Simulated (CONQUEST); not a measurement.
# Hf2S (P6_3/mmc) in CONQUEST: band structure with PBE

Aim: the band structure of Hf2S with PBE.

Program: CONQUEST 1.3. These are calculated values, not measurements. Logs are shortened: lines on timing, memory, paths and dates and some standing lists are left out, and cuts for length are marked.

## 1. The undisturbed crystal

It takes space group P6_3/mmc (No. 194, hexagonal). The conventional cell has a = 3.374 Å, b = 3.374 Å, c = 11.717 Å, α = 90.00°, β = 90.00°, γ = 120.00°. Hf (site symmetry 3m) has 3 S at 2.62 Å as nearest neighbours. Around S (site symmetry -6m2) lie 6 Hf at 2.62 Å.

The cell comes from a database or a generator and needn't be the stable form of this composition.

## 2. Band structure, PBE (atoms moved at random, drawn with an rms of 0.05 Å)

File Conquest_input:

```
IO.Title Hf2S
IO.Coordinates coords.dat
IO.FractionalAtomicCoords T
IO.Iprint 2
IO.Iprint_init 1
General.NumberOfSpecies 2
General.PseudopotentialType hamann
AtomMove.TypeOfRun static
AtomMove.FullStress T
Grid.GridCutoff 100
DM.SolutionMethod diagon
Diag.MPMesh F
Diag.kT 0.00367493
minE.SCTolerance 1e-6
SC.MaxIters 100
minE.SelfConsistent F
General.LoadRho T
Diag.KspaceLines T
Diag.NumKptLines 12
Diag.NumKpts 6
IO.writeDOS T
%block ChemicalSpeciesLabel
1 178.490 Hf
2 32.070 S
%endblock
%block Diag.KpointLines
0.000000 0.000000 0.000000
0.500000 0.000000 0.000000
0.500000 0.000000 0.000000
0.500000 0.500000 0.000000
0.500000 0.500000 0.000000
0.000000 0.500000 0.000000
0.000000 0.500000 0.000000
0.000000 0.000000 0.000000
0.000000 0.000000 0.000000
0.000000 0.000000 0.500000
0.000000 0.000000 0.500000
0.500000 0.000000 0.500000
0.500000 0.000000 0.500000
0.500000 0.500000 0.500000
0.500000 0.500000 0.500000
0.000000 0.500000 0.500000
0.000000 0.500000 0.500000
0.000000 0.000000 0.500000
0.000000 0.500000 0.000000
0.000000 0.500000 0.500000
0.500000 0.000000 0.500000
0.500000 0.000000 0.000000
0.500000 0.500000 0.000000
0.500000 0.500000 0.500000
%endblock
```

File coords.dat:

```
    6.3764532872     0.0000000000     0.0000000000
    0.0000000000    11.0443410668     0.0000000000
    0.0000000000     0.0000000000    22.1426901775
12
  0.0047715000   0.6641425000   0.9025020000 1 T T T
  0.5047715000   0.1641425000   0.9025020000 1 T T T
  0.0006860000   0.3310330000   0.3979080000 1 T T T
  0.5006860000   0.8310330000   0.3979080000 1 T T T
  0.0060900000   0.6653130000   0.6019160000 1 T T T
  0.5060900000   0.1653130000   0.6019160000 1 T T T
  0.0003570000   0.3361260000   0.0992250000 1 T T T
  0.5003570000   0.8361260000   0.0992250000 1 T T T
  0.0075720000   0.0017510000   0.7518010000 2 T T T
  0.5075720000   0.5017510000   0.7518010000 2 T T T
  0.0096120000   0.0017940000   0.2478200000 2 T T T
  0.5096120000   0.5017940000   0.2478200000 2 T T T
```

File Conquest_input (of the self-consistent run):

```
IO.Title Hf2S
IO.Coordinates coords.dat
IO.FractionalAtomicCoords T
IO.Iprint 2
IO.Iprint_init 1
General.NumberOfSpecies 2
General.PseudopotentialType hamann
AtomMove.TypeOfRun static
AtomMove.FullStress T
Grid.GridCutoff 100
DM.SolutionMethod diagon
Diag.MPMesh T
Diag.GammaCentred T
Diag.MPMeshX 7
Diag.MPMeshY 4
Diag.MPMeshZ 2
Diag.kT 0.00367493
minE.SCTolerance 1e-6
SC.MaxIters 100
IO.AtomChargeOutput T
IO.DumpChargeDensity T
%block ChemicalSpeciesLabel
1 178.490 Hf
2 32.070 S
%endblock
```

Potentials or basis: PseudoDojo NC PBE, DZP, grid cutoff 100 Ha.

Started as:

```
> Conquest   # self-consistent run
> Conquest   # the run along the path, in the same folder
```

The log of the run:

```text
Simulation cell dimensions:     6.3765 a0 x    11.0443 a0 x    22.1427 a0

      Atomic coordinates (a0)
         Atom         X         Y         Z  Species
            1    0.0304    7.3350   19.9838        1
            2    3.2187    1.8128   19.9838        1
            3    0.0044    3.6560    8.8108        1
            4    3.1926    9.1782    8.8108        1
            5    0.0388    7.3479   13.3280        1
            6    3.2271    1.8258   13.3280        1
            7    0.0023    3.7123    2.1971        1
            8    3.1905    9.2345    2.1971        1
            9    0.0483    0.0193   16.6469        2
           10    3.2365    5.5415   16.6469        2
           11    0.0613    0.0198    5.4874        2
           12    3.2495    5.5420    5.4874        2
    Using
        This calculation includes non-local pseudopotentials,
         with a maximum core radius of      8.28664387

    Job title: Hf2S
    Job to be run: static calculation

    Ground state search:
      Support functions represented with PAO basis
      1:1 PAO to SF mapping
      Non-spin-polarised electrons
      Solving for the K matrix using diagonalisation
      Using Fermi-Dirac smearing

    Integration grid size:     32 x   60 x  100

    Integration grid spacing:  0.199 a0 x 0.184 a0 x 0.221 a0

    Number of species:  2
    --------------------------------------------------------
    |   #  mass (au)  Charge (e)  SF Rad (a0)  NSF  Label  |
    --------------------------------------------------------
    |   1    178.490      12.000        8.636   19  Hf     |
    |   2     32.070       6.000        6.421   13  S      |
    --------------------------------------------------------

    The functional used will be GGA PBE96

           radial cut-off to be used is taken to be max PAO cut-off radius for this species:    8.286644

           greatest ang. mom. for making density from PAOs:  2

           radial cut-off to be used is taken to be max PAO cut-off radius for this species:    6.083497

           greatest ang. mom. for making density from PAOs:  2
    Minimum blocs/proc is     3000. Maximum blocs/proc is     3000
    set_atom_dens: In set_atomic_density, electrons :     120.000000000000
 matrix_size & matrix_size_padH =          204         204

    Screened ion int: energy:    -331.461227636879 Ha

          Harris-Foulkes Energy            :      -495.783136261710013 Ha
          GroundState Energy (E-(1/2)TS)   :      -495.785828960087201 Ha
          Free Energy (E-TS)               :      -495.788521658464390 Ha
          DFT Total Energy                 :      -495.798704781217225 Ha
          Total number of electrons        :       120.000206765271358
      | Number of electrons      =       120.000207
      |* band energy as 2Tr[K.H] =      -125.532638771810355 Ha
      |  screened ion-ion energy =      -331.461227636879471 Ha
      |  Ha correction           =         2.726546703477614 Ha
      |  XC correction           =       -41.515816556497811 Ha
      | GS Energy as E-(1/2)TS   =      -495.785828960087201 Ha
      | Free Energy as E-TS      =      -495.788521658464390 Ha
      |* Harris-Foulkes energy   =      -495.783136261710013 Ha
      |* DFT total energy        =      -495.798704781217225 Ha
      |  estimated accuracy      =         0.015568519507212 Ha
    get_E_and_F: Change in energy during last step of electronic optimisation:  0.00000E+00

    BIBLIOGRAPHY: Please consider citing the following references in the conquest.bib file

    CONQUEST:         Bowler2002pt, Miyazaki2004, Nakata2020
    Basis:            Bowler2019
    DM:               Bowler:2006xr
    Pseudopotentials: Hamann2013, Bowler2019
    XC functional:    Perdew1996
```

It took 18 s on 1 thread of AMD EPYC 9R45 (Zen 5), shared host; peak memory 1.3 GiB.

What came out:

* Band gap along the path: none (metal or under the smearing width)

Levels at the corners of the path, in eV from the Fermi level:
| point | band 58 | band 59 | band 60 | band 61 | band 62 | band 63 |
| --- | --- | --- | --- | --- | --- | --- |
| Γ | -0.46 | -0.15 | 0.00 | 0.40 | 0.43 | 0.49 |
| X | -0.93 | -0.91 | -0.91 | 0.10 | 0.10 | 0.67 |
| S | -1.24 | -0.81 | -0.79 | -0.46 | -0.41 | 0.80 |
| Y | -0.59 | -0.53 | -0.53 | -0.03 | -0.03 | 0.98 |
| Γ | -0.46 | -0.15 | 0.00 | 0.40 | 0.43 | 0.49 |
| Z | -1.02 | 0.33 | 0.33 | 0.34 | 0.35 | 0.36 |
| U | -1.11 | -1.04 | -1.04 | 0.37 | 0.37 | 0.40 |
| R | -1.05 | -1.03 | -1.01 | 0.29 | 0.33 | 0.44 |
| T | -0.63 | -0.56 | -0.56 | 0.76 | 0.76 | 0.85 |
| Z | -1.02 | 0.33 | 0.33 | 0.34 | 0.35 | 0.36 |
| Y | -0.59 | -0.53 | -0.53 | -0.03 | -0.03 | 0.98 |
| T | -0.63 | -0.56 | -0.56 | 0.76 | 0.76 | 0.85 |
| U | -1.11 | -1.04 | -1.04 | 0.37 | 0.37 | 0.40 |
| X | -0.93 | -0.91 | -0.91 | 0.10 | 0.10 | 0.67 |
| S | -1.24 | -0.81 | -0.79 | -0.46 | -0.41 | 0.80 |
| R | -1.05 | -1.03 | -1.01 | 0.29 | 0.33 | 0.44 |

Caveat: the box holds several primitive cells, so bands are folded and the points are those of the box's own zone; spin-orbit coupling is left out, which moves the levels of the heavy elements; the basis of atomic orbitals isn't converged, which shifts pressures, moduli and gaps.
